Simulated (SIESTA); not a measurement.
# MnI2 under changes of volume

One of the cells (34.071 Å³/atom); the others are scaled copies at fixed shape and fractional positions:

```xyz
3
Lattice="4.1600 0.0000 0.0000 -2.0800 3.6027 0.0000 0.0000 0.0000 6.8200" Properties=species:S:1:pos:R:3 pbc="T T T"
I     2.0800    1.2009    5.1150
I     0.0000    2.4018    1.7050
Mn    0.0000    0.0000    0.0000
```

* Program: SIESTA 5.4.2
* Functional: LDA
* Potentials or basis: PseudoDojo 0.4 standard (LDA files)
* Basis: DZP (energy shift 0.003 Ry; two zetas on semicore shells)
* Grid cutoff: 800 Ry
* Energy shift: 0.003 Ry
* k mesh: 5 × 5 × 3
* Occupations: fermi-dirac, width 0.05 eV
* Spin: collinear spin, ferromagnetic start
* Starting moments: [0.0, 0.0, 4.0] μB

| volume (Å³/atom) | energy over the lowest point (meV/atom) | pressure (GPa) | gap on the mesh (eV) | largest force (eV/Å) |
| --- | --- | --- | --- | --- |
| 32.026 | 0.00 | -2.1 | 0.84 | 0.266 |
| 32.708 | 10.61 | -2.8 | 0.91 | 0.366 |
| 33.389 | 23.99 | -3.4 | 0.99 | 0.459 |
| 34.071 | ? | ? | ? | ? |
| 34.752 | 57.75 | -4.4 | 1.11 | 0.621 |
| 35.433 | 77.59 | -4.9 | 1.17 | 0.693 |
| 36.115 | 99.08 | -5.2 | 1.22 | 0.760 |

Q: What does the run at 34.071 Å³/atom give?

A: Energy over the lowest point 39.80 meV/atom; pressure -4.0 GPa; gap on the mesh 1.05 eV; largest force 0.543 eV/Å.

Worked out: A Birch-Murnaghan fit of order 3 (a polynomial in V^(-2/3)) to the other rows has no minimum within the range. It gives 39.81 meV/atom at 34.071 Å³/atom, against the run's 39.80, and -dE/dV = -4.0 GPa, against -4.0. A parabola through the other rows of the gap, of slope 3.16 eV per unit of ln V there, gives 1.05 eV, against the run's 1.05.

Energies are extrapolated to zero smearing.

Caveats: short orbitals over semicore shells can move pressures by several GPa; spin-orbit coupling is left out, which moves the levels of the heavy elements; an odd mesh through Γ misses points on the zone boundary, where band edges often lie; the cell's inner coordinates are idealised or old, which leaves forces on the atoms; the basis of atomic orbitals isn't converged, which shifts pressures, moduli and gaps.

Cost: 7 timed runs behind this (LDA single point; inputs of 3 atoms) took 1.9 to 2.4 min of wall time each (median 2.3 min), on one thread of Intel Xeon at 2.5 GHz (Skylake/Cascade Lake). Launch command of the longest: `siesta < MnI2.fdf > MnI2.out 2>&1`. The hosts were shared with other jobs.
